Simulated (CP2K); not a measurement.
Crystal: SiC (Moissanite 3C).

```
CELL_PARAMETERS angstrom
3.08157 0.00000 0.00000
1.54079 2.66872 0.00000
1.54079 0.88957 2.51609
ATOMIC_POSITIONS crystal
Si 0.00000 0.00000 0.00000
C 0.75000 0.75000 0.75000
```

Program: CP2K 2026.2. Alike in all runs: no spin polarisation; cell as given; k mesh 10 × 10 × 10.

Order these runs on this cell by their pressure, lowest first.
A. level LDA; potentials or basis GTH_POTENTIALS Si GTH-PADE-q4, C GTH-PADE-q4; TZVP-MOLOPT-PBE-GTH basis; smearing fermi-dirac 0.05 eV; EPS_DEFAULT 1.0E-9; NGRIDS 4; CUTOFF of the grids 450 Ry; points a segment of the path (NPOINTS) 8; bands added on the path 2
B. level r2SCAN; potentials or basis POTENTIAL_UZH Si GTH-SCAN-q4, C GTH-SCAN-q4; TZVP-MOLOPT-SCAN-GTH basis; smearing fermi-dirac 0.1 eV; EPS_DEFAULT 1.0E-10; NGRIDS 4; CUTOFF of the grids 675 Ry; points a segment of the path (NPOINTS) 6; bands added on the path 6
C. level PBE; potentials or basis POTENTIAL_UZH Si GTH-PBE-q4, C GTH-PBE-q4; TZVP-MOLOPT-PBE-GTH basis; smearing fermi-dirac 0.05 eV; EPS_DEFAULT 1.0E-10; NGRIDS 5; CUTOFF of the grids 450 Ry

A (-5.4 GPa), B (-0.9 GPa), C (2.7 GPa).

Caveats: the basis of atomic orbitals isn't converged, which shifts pressures, moduli and gaps.

Not every run made on this cell is shown here.

Wall times with 2 atoms in the input: LDA band structure, 38 s on one thread of Arm Neoverse V2; PBE single point, 59 s on one thread of Arm Neoverse V1; r2SCAN band structure, 90 s on one thread of Arm Neoverse V2. The times give a sense of scale, and aren't a controlled comparison. The hosts were shared with other jobs, which can slow a run.
